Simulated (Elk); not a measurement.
An Elk run on HRh with settings drawn from a wide range, so not all are converged; totals and levels move with the basis, and no second program has checked them. Theory: DFT, PBE, all-electron APW+lo, Dirac cores, scalar-relativistic bands in Elk 11.2.3 with local patches. Elk's input is in atomic units.

Command: `OMP_NUM_THREADS=1 elk` The run took about 280 s on 1 thread of a shared machine.

```
tasks
  0
  110
  115
  15

xctype
  20

rgkmax
  8.5

gmaxvr
  16

lmaxapw
  10

lmaxo
  6

lmaxi
  3

nrmtscf
  2

nempty
  4

epspot
  1e-07

epsengy
  1e-05

maxscl
  100

swidth
  0.008

stype
  3

lradstp
  2

mixtype
  1

hmaxvr
  6

reducebf
  0.5

spinpol
  .true.

tforce
  .false.

autolinengy
  .true.

sppath
  './'

avec
  0.00000000000 3.80303391820 3.80303391820
  3.80303391820 0.00000000000 3.80303391820
  3.80303391820 3.80303391820 0.00000000000

atoms
  2
  'H.in'
  1
  0.500000000000 0.500000000000 0.500000000000   0.000 0.000 0.000
  'Rh.in'
  1
  0.000000000000 0.000000000000 0.000000000000   0.000 0.000 0.200

ngridk
  10 10 10
```

Muffin-tin radii in the species files: H 1.22, Rh 2.26 bohr.

Structure from Materials Project entry mp-24722 (possibly hypothetical), not relaxed further.

Task: What does the run give?

Result: It did not converge (100 SCF iterations).
```
Warning(gndstate): failed to reach self-consistency after 100 loops
```
